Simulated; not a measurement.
## YVSe2O8: 17O NMR of the central transition

Cell: a computed structure from the Materials Project (it need not be an observed phase), atoms as given.

Space group Aem2 (No. 39); a = 10.7438, b = 7.3686, c = 8.1102 Å.

| site | Wyckoff | site symmetry | x | y | z |
| --- | --- | --- | --- | --- | --- |
| Y | 4b | ..2 | 0.5000 | 0.0000 | 0.8429 |
| V | 4a | ..2 | 0.0000 | 0.0000 | 0.8574 |
| Se5 | 4c | .m. | 0.7746 | 0.2500 | 0.6991 |
| Se7 | 4c | .m. | 0.7006 | 0.7500 | 0.6561 |
| O9 | 8d | 1 | 0.8241 | 0.0619 | 0.8148 |
| O13 | 4a | ..2 | 0.0000 | 0.0000 | 0.0602 |
| O15 | 4c | .m. | 0.9655 | 0.2500 | 0.3221 |
| O17 | 4c | .m. | 0.6225 | 0.7500 | 0.2692 |
| O19 | 4c | .m. | 0.6355 | 0.2500 | 0.3557 |
| O21 | 8d | 1 | 0.6115 | 0.0692 | 0.0876 |

One atom of each set is listed; the run and its k-mesh use a cell of 24 atoms with edges of 10.74, 5.48, 5.48 Å.

Level of theory: DFT, r2SCAN, plane waves and PAW, scalar-relativistic, 500 eV cutoff, Γ-centred 2×4×4 k-points, Fermi–Dirac smearing 0.02 eV.

17O has I = 5/2 and Q = -25.58 mb (Pyykkö 2018); at 28.2 T its Larmor frequency is ν₀ = 162.8 MHz. Only the quadrupole interaction is simulated: positions count from each site's isotropic chemical shift, and J coupling is left out, as are shift anisotropy and dipolar coupling, which fast spinning averages.

(1) Give C_Q, η, the quadrupolar product P_Q = |C_Q|(1 + η²/3)^½, the second-order isotropic shift and the breadth of the pattern (fast magic-angle spinning) for each O site.

Results:

(1) 

```tsv
site	first shell	C_Q (MHz)	η	P_Q (MHz)	δ_QIS (ppm)	breadth (kHz)
O9	1 Se at 1.76 Å, 1 V at 1.97 Å, angle 124°	-8.61	0.39	8.83	-17.6	6.64
O13	1 V at 1.64 Å; also 1 V at 2.41 Å, 2 Se at 3.24 Å	1.43	0.19	1.44	-0.467	0.171
O15	2 V at 1.90 Å, angle 151°; also 2 Se at 2.97–3.15 Å	4.31	0.32	4.38	-4.34	1.62
O17	1 Se at 1.73 Å; also 2 Y at 2.34 Å	-9.60	0.19	9.65	-21.1	7.73
O19	1 Se at 1.76 Å; also 2 Y at 2.35 Å	-8.95	0.10	8.96	-18.2	6.54
O21	1 Se at 1.73 Å; also 2 Y at 2.37–2.45 Å	-8.58	0.20	8.64	-16.9	6.22
```

δ_QIS = −(ν_Q²/30ν₀²)[I(I+1) − 3/4](1 + η²/3) × 10⁶ ppm with ν_Q = 3|C_Q|/[2I(2I−1)]; it falls as 1/B₀² in ppm, and the breadth as 1/B₀ in kHz.

At O17, O19 and O21 V_zz points along its bond to Se (within 7°) in each case. At O9 V_zz points along the shorter of its two bonds, to Se (within 5°).

At this cell the r2SCAN pressure is -7 GPa, so with r2SCAN the cell would shrink if it were relaxed. The entry's cell may itself be off. The largest force is 1.7 eV/Å, so the atoms aren't at the calculated equilibrium and relaxing them would move these values.

The run behind this (24 atoms in its input) took 1.7 min of wall time on one thread of AMD EPYC 7R13 (Zen 3). Command: `dft run input.yaml --threads 1 --pin off --max-ram 2560MiB --backend cpu --events-out ev --progress --plain --runs-dir out`. The host was shared with other jobs. The program was a development build.
